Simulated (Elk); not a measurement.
## SnTe$_{2}$Pb: density and ELF between two neighbours

```xyz
4
Lattice="4.5649 0.0000 0.0000 0.0000 4.5649 0.0000 0.0000 0.0000 6.4655" Properties=species:S:1:pos:R:3 pbc="T T T"
Sn    2.2824    2.2824    3.2327
Te    0.0000    0.0000    3.2327
Te    2.2824    2.2824    0.0000
Pb    0.0000    0.0000    0.0000
```

Atoms are numbered in the order listed.

The cell is the one relaxed in the Materials Project (mp-1218915), not relaxed further here; entries there can be hypothetical.

Spin–orbit coupling is left out, though it moves levels of the heavy atoms by tenths of an eV or more.

These are results of DFT, PBE, all-electron APW+lo, Dirac cores, scalar-relativistic bands (Elk 11.2.3 with local patches), not measurements.

Settings: a Γ-centred 7×7×5 k mesh, Fermi–Dirac smearing of 0.0272 eV, R·Kmax = 8 on the mean sphere radius, lmax = 10, no spin polarisation; no run of a second program bears this one out, and levels, gaps and moments can depend on Elk's basis and start.

The line runs from the nucleus of Sn1 to its nearest neighbour, Te2 or a periodic image of it, 3.228 Å away.

Sphere radii: Sn 2.60, Te 2.60, Pb 2.80 bohr.

The ELF can kink where the line crosses a sphere's surface.

Rows next to the minimum are withheld:

```json
{"x (Å)": "0.109", "density (e/Å³)": "765", "ELF": "0.45"}
{"x (Å)": "0.219", "density (e/Å³)": "113", "ELF": "0.50"}
{"x (Å)": "0.328", "density (e/Å³)": "29.3", "ELF": "0.35"}
{"x (Å)": "0.438", "density (e/Å³)": "18.3", "ELF": "0.76"}
{"x (Å)": "0.547", "density (e/Å³)": "8.97", "ELF": "0.71"}
{"x (Å)": "0.657", "density (e/Å³)": "4.01", "ELF": "0.55"}
{"x (Å)": "0.766", "density (e/Å³)": "1.86", "ELF": "0.37"}
{"x (Å)": "0.875", "density (e/Å³)": "0.962", "ELF": "0.27"}
{"x (Å)": "0.985", "density (e/Å³)": "0.568", "ELF": "0.24"}
{"x (Å)": "1.094", "density (e/Å³)": "0.379", "ELF": "0.26"}
{"x (Å)": "1.970", "density (e/Å³)": "0.335", "ELF": "0.65"}
{"x (Å)": "2.079", "density (e/Å³)": "0.429", "ELF": "0.59"}
{"x (Å)": "2.188", "density (e/Å³)": "0.568", "ELF": "0.47"}
{"x (Å)": "2.298", "density (e/Å³)": "0.795", "ELF": "0.32"}
{"x (Å)": "2.407", "density (e/Å³)": "1.25", "ELF": "0.26"}
{"x (Å)": "2.517", "density (e/Å³)": "2.36", "ELF": "0.31"}
{"x (Å)": "2.626", "density (e/Å³)": "5.37", "ELF": "0.52"}
{"x (Å)": "2.735", "density (e/Å³)": "13.1", "ELF": "0.73"}
{"x (Å)": "2.845", "density (e/Å³)": "27.4", "ELF": "0.73"}
{"x (Å)": "2.954", "density (e/Å³)": "46.1", "ELF": "0.21"}
{"x (Å)": "3.064", "density (e/Å³)": "349", "ELF": "0.76"}
```

Problem. Where is the density lowest on the line, and how low?

Solution. 0.19 e/Å³, about 1.53 Å from Sn1, where the ELF is 0.39.

The Elk run behind this (4 atoms in its input) needed 3 min of wall time on one thread (processor not recorded).
